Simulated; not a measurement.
# SnS (Cmcm): band structure with r2SCAN

Aim: the band structure of SnS with r2SCAN.

All numbers are computed with an electronic-structure code; they aren't measurements. Logs are shortened: lines on timing, memory, paths and dates and some standing lists are left out, and cuts for length are marked.

## (1) The structure

Symmetry: Cmcm, No. 63, orthorhombic system. Conventional cell: a = 4.148 Å, b = 11.480 Å, c = 4.177 Å, α = 90.00°, β = 90.00°, γ = 90.00°. Around Sn (site symmetry m2m) lie 5 S at 2.63 to 2.96 Å. S (site symmetry m2m) is surrounded by 5 Sn at 2.63 to 2.96 Å.

Measurements of this composition are mostly on another form, of space group No. 62.

## (2) Band structure, r2SCAN

File input.yaml:

```yaml
crystal:
  lattice:
    - [2.074, -5.74, 0.0]
    - [2.074, 5.74, 0.0]
    - [0.0, 0.0, 4.177]
  atoms:
    - { symbol: Sn, position: [0.12, 0.88, 0.75] }
    - { symbol: Sn, position: [0.88, 0.12, 0.25] }
    - { symbol: S, position: [0.349, 0.651, 0.75] }
    - { symbol: S, position: [0.651, 0.349, 0.25] }
hamiltonian:
  xc: r2scan
  pseudopotentials: { kind: paw }
kpoints:
  mp_grid: { grid: [7, 7, 7] }
  band_path:
    path:
      - [[0.0, 0.0, 0.0], [0.2826387658, 0.2826387658, 0.0], [0.0, 0.5, 0.0], [0.0, 0.5, 0.5], [0.2826387658, 0.2826387658, 0.5], [0.0, 0.0, 0.5], [0.0, 0.0, 0.0], [-0.5, 0.5, 0.0], [-0.2826387658, 0.7173612342, 0.0], [-0.2826387658, 0.7173612342, 0.5], [-0.5, 0.5, 0.5], [-0.5, 0.5, 0.0]]
      - [[0.0, 0.0, 0.5], [-0.5, 0.5, 0.5]]
    npoints: 14
scf:
  occupations: { method: fermi_dirac, width: 0.05 }
  n_extra_bands: 10
output:
  forces: true
  stress: true
  eigenvalues: true
  fatbands: false
```

Potentials or basis: built-in PAW.

Run with:

```console
$ dft run input.yaml --threads 2 --pin off --max-ram 5632MiB --backend cpu --events-out ev --progress --plain --runs-dir out
```

Standard output:

```text
Warning: RAYON_NUM_THREADS=2 ignored (pool sized by the plan → 2); use --threads N
scf.n_extra_bands = 10 over 20 filled bands (N_el = 40.0): the run solves 30 bands
Engine: dft, x86_64-unknown-linux-gnu
Pseudopotentials: kind: paw
Pseudopotential: Sn, paw, valence charge 14, recommended cutoff 500 eV (meta_gga), Sn.paw
Pseudopotential: S, paw, valence charge 6, recommended cutoff 500 eV (meta_gga), S.paw
Functional definition: r2SCAN
  parameter k0 = 0.174
  parameter k1 = 0.065
  parameter a1 = 4.9479
  exchange = r2scan_x(k0 = k0, k1 = k1, a1 = a1)
  correlation = r2scan_c
Crystal: 4 atoms, lattice volume = 99.452 Å³
Basis set: ecut = 500 eV, 2541 PW (Γ), exchange–correlation on 180×180×128 points (64 copies of the dense FFT grid, shifted against one another)
Bands: 30, of which v1, the nominal top of the filled ones, is band 20 counted from 1 (19 counted from 0)
Symmetry: 8 space group operations
Space group: Cmcm (ITA 63), of the structure as read, at distance tolerance 4.6e-5 Å
k-points: 64 of 343
Non-local potential: Sn, projectors of the file, l = 0: 2, l = 1: 2, l = 2: 2, l = 3: 2
Non-local potential: S, projectors of the file, l = 0: 2, l = 1: 2, l = 2: 2
PAW form: soft (Blöchl's): semilocal exchange-correlation on the pseudo side does not see the compensation charge
PAW frozen core: Sn, regenerated for the run's functional (the file was generated under x = pbe(κ = 0.804, μ = 0.2195149727645171), c = pbe(β = 0.06672455060314922))
PAW frozen core: S, regenerated for the run's functional (the file was generated under x = pbe(κ = 0.804, μ = 0.2195149727645171), c = pbe(β = 0.06672455060314922))
PAW one-centre angular grid: Sn, 590 points (default); XC on 249 of its mesh's 2787 points in the sphere
PAW one-centre angular grid: S, 302 points (default); XC on 160 Gauss nodes
Initial density: superposition of atomic densities (neutral atoms: chi_scale 0, normalization atom), corrected by the library's trained network
Initial wavefunctions: pseudopotential atomic-orbital guess
Functional: x = r2scan, c = r2scan; τ floored in thin density (d = 2e-4 eV/Å³)
SCF iter   1: F=—  HF=-13890.637904 eV  |F-HF|=—  |Δ(HF+E_count)|=         —  Δρ=5.56e-3  dr2=2.32e-2  dr2_τ=6.63e-3  ethr=1.77e-3  ⟨swp⟩=7.6  Hψ=10171  notcnv=0  defer=52
preconditioner: auto → Resta (q_TF=auto, 2.344 Å⁻¹)  ε∞=2.5  [insulator: Δε(μ)=0.991 eV  Ē_g=19.466 eV  σ=0.050 eV  W_gap=1.00  n_scr=26 (ndim 8)  ℏωp=23.5 eV  f_vac=0.000  D(μ)=0.00/eV (n_scr^D=0)  ε∞_Penn≈2.5]
SCF iter   2: F=—  HF=-13890.663352 eV  |F-HF|=—  |Δ(HF+E_count)|=   2.54e-2  Δρ=2.80e-3  dr2=5.96e-3  dr2_τ=1.55e-4  ethr=5.80e-5  ⟨swp⟩=2.1  Hψ=3921  notcnv=0  defer=194
SCF iter   3: F=—  HF=-13890.664311 eV  |F-HF|=—  |Δ(HF+E_count)|=   9.59e-4  Δρ=9.87e-4  dr2=9.21e-4  dr2_τ=5.59e-5  ethr=1.49e-5  ⟨swp⟩=2.6  Hψ=2288  notcnv=0  defer=194
SCF iter   4: F=—  HF=-13890.664292 eV  |F-HF|=—  |Δ(HF+E_count)|=   1.86e-5  Δρ=1.57e-4  dr2=2.18e-5  dr2_τ=1.55e-6  ethr=2.30e-6  ⟨swp⟩=2.9  Hψ=3076  notcnv=0  defer=194
SCF iter   5: F=—  HF=-13890.664306 eV  |F-HF|=—  |Δ(HF+E_count)|=   1.38e-5  Δρ=4.31e-5  dr2=1.47e-6  dr2_τ=8.63e-8  ethr=5.45e-8  ⟨swp⟩=2.0  Hψ=3006  notcnv=0  defer=194
SCF iter   6: F=—  HF=-13890.664308 eV  |F-HF|=—  |Δ(HF+E_count)|=   1.65e-6  Δρ=1.18e-5  dr2=1.69e-7  dr2_τ=5.55e-9  ethr=3.68e-9  ⟨swp⟩=2.0  Hψ=2714  notcnv=0  defer=194
SCF iter   7: F=-13890.664308 eV  HF=-13890.664308 eV  |F-HF|=1.46e-9  |Δ(HF+E_count)|=   1.37e-7  Δρ=3.17e-6  dr2=1.34e-8  dr2_τ=4.78e-10  ethr=2.50e-10  ⟨swp⟩=10.6  Hψ=9268  notcnv=0
SCF 1 converged in 7 iterations: F = -13890.664308 eV  dr2 = 1.34e-8
NSCF: frozen V_eff on 170 k-points
SCF converged after 7 iterations
Free energy (F): -13890.664308 eV
Harris-Foulkes:  -13890.664308 eV  (|F-HF|=1.46e-9)
Internal energy: -13890.664307 eV  (E = F + TS)
E sigma→0 (E₀):  -13890.664308 eV
Entropy (-TS):   -0.000001 eV (-0.000 meV/atom)
Fermi energy:    8.268645 eV
--- Per-component energies (eV) ---
  E_band       = -240.097025
  E_kinetic    = 579.988187
  E_local      = -2168.845640  (includes V_loc(G=0)·N_el)
  E_nonlocal   = -10.125979
  E_hartree    = 1230.462414
  E_xc         = -933.413830
  E_vxc        = -397.349445  (∫ρ·V_xc dr)
  E_paw        = -9530.418982  (= ΣΔE_a)
  E_vpaw       = -726.456055  (= ΣTr[D̂ρ^β])
  E_aug_tail   = 0.000001  (compensation charges beyond the density's cutoff)
  E_vtau       = 21.764540  (kinetic-family band-sum trace: ∫τ·v_τ [+ j·A + Jᵃ·Aᵃ] dr)
  E_ewald      = -3059.561584
  E_core_change = 1.251106  (= ΣΔE_core)
  E_smearing   = -0.000001  (= −TS)
  E_closure    = -0.000000  (closes the sum)
  Σ components = -13890.664308   (vs F -13890.664308, Δ=0.00e0)
--- Forces (eV/Å), atoms counted from 1 ---
  atom   1  Sn     0.00000000    -0.61000879     0.00000000
  atom   2  Sn     0.00000000     0.61000879     0.00000000
  atom   3  S      0.00000000     0.22669582     0.00000000
  atom   4  S      0.00000000    -0.22669582     0.00000000
  max |Σ_I F_I| component: 1.11e-16 eV/Å
--- Stress (GPa, compression-positive) ---
       -2.952151       0.000000       0.000000
        0.000000      -1.853351       0.000000
        0.000000       0.000000      -3.112941
  P = ⅓ Tr σ = -2.6395 GPa (-26.395 kbar)
--- Band table (eV; the first three rows and the last of 64) ---
  k-point 0: bands = ["-14.3624", "-14.3599", "-14.3379", "-14.3322", "-14.3250", "-14.3031", "-14.2816", "-14.2753", "-14.2732", "-14.2333", "-6.3244", "-4.5975", "1.7848", "1.9892", "3.1950", "4.0712", "4.5066", "5.3866", "5.8506", "7.1449", "11.9150", "11.9176", "12.1445", "12.4019", "13.2235", "13.7799", "13.8546", "14.5173", "15.3094", "16.9394"]
  k-point 1: bands = ["-14.3606", "-14.3569", "-14.3399", "-14.3348", "-14.3249", "-14.2977", "-14.2804", "-14.2766", "-14.2728", "-14.2368", "-6.2130", "-4.6160", "1.3499", "1.9438", "2.9885", "4.4407", "4.6497", "5.5005", "6.1336", "7.0147", "11.2887", "11.3483", "12.1149", "12.4577", "12.7430", "12.9529", "13.9265", "15.2614", "15.7619", "17.4589"]
  k-point 2: bands = ["-14.3564", "-14.3522", "-14.3440", "-14.3406", "-14.3193", "-14.2855", "-14.2817", "-14.2775", "-14.2723", "-14.2459", "-5.8994", "-4.7239", "0.7252", "1.4739", "3.0887", "4.7936", "5.0455", "5.7614", "6.7141", "6.8546", "10.2232", "10.3521", "10.5921", "11.4636", "13.0003", "13.3960", "14.4706", "16.4135", "16.8307", "18.0844"]
  k-point 63: bands = ["-14.3534", "-14.3489", "-14.3451", "-14.3418", "-14.3129", "-14.3054", "-14.2799", "-14.2728", "-14.2567", "-14.2512", "-5.3371", "-5.0328", "-0.1870", "0.3032", "5.3548", "5.4664", "5.8056", "5.8876", "6.5652", "7.1419", "9.3256", "10.2953", "10.3183", "10.7831", "11.0424", "11.8438", "15.9447", "16.1023", "16.5120", "16.9878"]
```

It took 15 s on 2 threads of Intel Xeon Platinum 8375C at 2.90GHz (Ice Lake), shared host; peak memory 0.81 GiB.

What came out:

| Property | Result |
| --- | --- |
| Free energy | -13890.6643 eV |
| Pressure | -2.6 GPa |
| Largest force | 0.610 eV/Å |
| Band gap on the k mesh | 1.01 eV, indirect (least direct gap 1.20 eV) |
| Band gap along the path | 0.80 eV, indirect (least direct gap 0.92 eV) |

Forces in eV/Å, atoms in the order of the input:
```
Sn   0.000 -0.610  0.000
Sn   0.000  0.610  0.000
S    0.000  0.227  0.000
S    0.000 -0.227  0.000
```

Levels at the corners of the path, in eV from the valence-band top:
| point | band 17 | band 18 | band 19 | band 20 | band 21 | band 22 | band 23 | band 24 |
| --- | --- | --- | --- | --- | --- | --- | --- | --- |
| Γ | -3.27 | -2.39 | -1.93 | -0.63 | 4.14 | 4.14 | 4.37 | 4.63 |
| X | -2.01 | -1.98 | -1.36 | 0.00 | 1.37 | 1.47 | 2.25 | 2.64 |
| S | -2.17 | -1.97 | -0.88 | -0.17 | 1.54 | 1.66 | 1.76 | 3.01 |
| R | -3.89 | -3.89 | -1.90 | -1.90 | 2.83 | 2.83 | 4.76 | 4.76 |
| A | -3.26 | -3.26 | -1.97 | -1.97 | 2.68 | 2.68 | 5.03 | 5.03 |
| Z | -2.01 | -2.01 | -0.46 | -0.46 | 1.45 | 1.45 | 2.16 | 2.16 |
| Γ | -3.27 | -2.39 | -1.93 | -0.63 | 4.14 | 4.14 | 4.37 | 4.63 |
| Y | -2.44 | -2.08 | -1.90 | -0.75 | 0.80 | 3.55 | 4.30 | 4.77 |
| X1 | -2.01 | -1.98 | -1.36 | 0.00 | 1.37 | 1.47 | 2.25 | 2.64 |
| A1 | -3.26 | -3.26 | -1.97 | -1.97 | 2.68 | 2.68 | 5.03 | 5.03 |
| T | -1.92 | -1.92 | -1.09 | -1.09 | 2.15 | 2.15 | 2.70 | 2.70 |
| Y | -2.44 | -2.08 | -1.90 | -0.75 | 0.80 | 3.55 | 4.30 | 4.77 |
| Z | -2.01 | -2.01 | -0.46 | -0.46 | 1.45 | 1.45 | 2.16 | 2.16 |
| T | -1.92 | -1.92 | -1.09 | -1.09 | 2.15 | 2.15 | 2.70 | 2.70 |

Caveat: the k mesh misses the band edges, so the gap on the mesh is wider than the one along the path; spin-orbit coupling is left out, which moves the levels of the heavy elements; the cell was measured hot, at 905 K; the PAW data sets come from PBE, with cores solved anew for the run's functional, which leaves a small shift of forces and pressure.
